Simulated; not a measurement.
## A series in volume scale on Pb

All results are calculated. Periodic Kohn-Sham DFT of a crystal at fixed atoms, scaled to volume_scale times the given cell; pressure positive in compression, energy less spherical unpolarised free atoms, largest_vzz the field gradient of largest size among the nuclei.

The cell before it is scaled or strained (space group Fd-3m, No. 227):
```
Pb
1.0
      0.0000     3.4390     3.4390
      3.4390     0.0000     3.4390
      3.4390     3.4390     0.0000
Pb
2
Direct
  0.00000 0.00000 0.00000
  0.25000 0.25000 0.25000
```

Settings of every row: method all-electron LAPW; functional PBE; relativity scalar; k mesh 8x8x8; filling fermi-dirac; smearing width 0.05 eV; basis error target 0.25 meV/atom; nucleus gaussian.

Atom start moment: 0 on all atoms.

Limits: no spin-orbit coupling on heavy atoms; the cell comes from a prototype or a list of computed structures and needn't be the stable phase.

```csv
row,volume scale,V (Å³/atom),pressure (GPa),energy less free atoms (eV/atom)
1,0.94,38.232,4.95,-3.22
2,0.95,38.638,4.458,-3.2319
3,0.96,39.045,3.993,-3.2426
4,0.98,39.859,3.136,-3.2607
5,0.99,40.265,2.741,-3.2681
6,1,40.672,2.368,-3.2746
7,1.01,41.079,?,?
8,1.02,41.486,1.679,-3.2848
9,1.04,42.299,1.06,-3.2918
10,1.05,42.706,0.775,-3.2941
11,1.06,43.112,0.505,-3.2957
```

Question: what pressure and energy less free atoms should row 7 give?

Worked fit of pressure. Take u = (V_r/V)^(2/3) − 1 with V_r = 40.468 Å³ an atom, which is twice the finite (Eulerian) strain; such expansions in the strain, on which the Birch-Murnaghan equation of state is built, carry the rest volume and the bulk modulus. The shown rows have u = 0.03862, 0.03133, 0.02415, 0.01016, 0.00336, -0.00335, -0.01643, -0.02907, -0.03525, -0.04132. Least squares give pressure = 2.5527 + 55.739 × u + 156.89 × u² + 180 × u³ GPa; a parabola predicts inner rows, each left out in turn, worse (root mean square 0.0023 against 0.00071 GPa). The rows lie off it by 0.000, -0.001, 0.000, 0.001, -0.001, 0.000, 0.001, -0.001, 0.000, 0.000. The withheld row has u = -0.00994, so the fit gives 2.5527 + 55.739 × (-0.00994) + 156.89 × (-0.00994)² + 180 × (-0.00994)³ = 2.014 GPa.

The calculation gave 2.014 GPa. The fit meets it to the printed digit.

Worked fit of energy less free atoms. Take u = (V_r/V)^(2/3) − 1 with V_r = 40.468 Å³ an atom, which is twice the finite (Eulerian) strain; such expansions in the strain, on which the Birch-Murnaghan equation of state is built, carry the rest volume and the bulk modulus. The shown rows have u = 0.03862, 0.03133, 0.02415, 0.01016, 0.00336, -0.00335, -0.01643, -0.02907, -0.03525, -0.04132. Least squares give energy less free atoms = −3.27146 + 0.971 × u + 9.325 × u² eV/atom; a straight line predicts inner rows, each left out in turn, worse (root mean square 0.0053 against 5.5e-05 eV/atom). The rows lie off it by 0.0001, 0.0000, 0.0000, -0.0001, 0.0000, 0.0000, 0.0001, 0.0000, 0.0000, 0.0000. The withheld row has u = -0.00994, so the fit gives −3.27146 + 0.971 × (-0.00994) + 9.325 × (-0.00994)² = -3.2802 eV/atom.

The calculation gave -3.2801 eV/atom. The fit lies 0.0001 eV/atom (0.13 % of the column's range) below it, one unit of the last digit.

Timing: 11 timed runs behind this (inputs of 2 atoms) needed 22 to 49 s of wall time each (median 33 s), on one thread of Arm Neoverse V1. Launch command: `dft run input.yaml --threads 1 --pin off --max-ram 3072MiB --backend cpu --events-out ev --progress --plain --runs-dir out`. The hosts were shared with other jobs. The program was a development build.
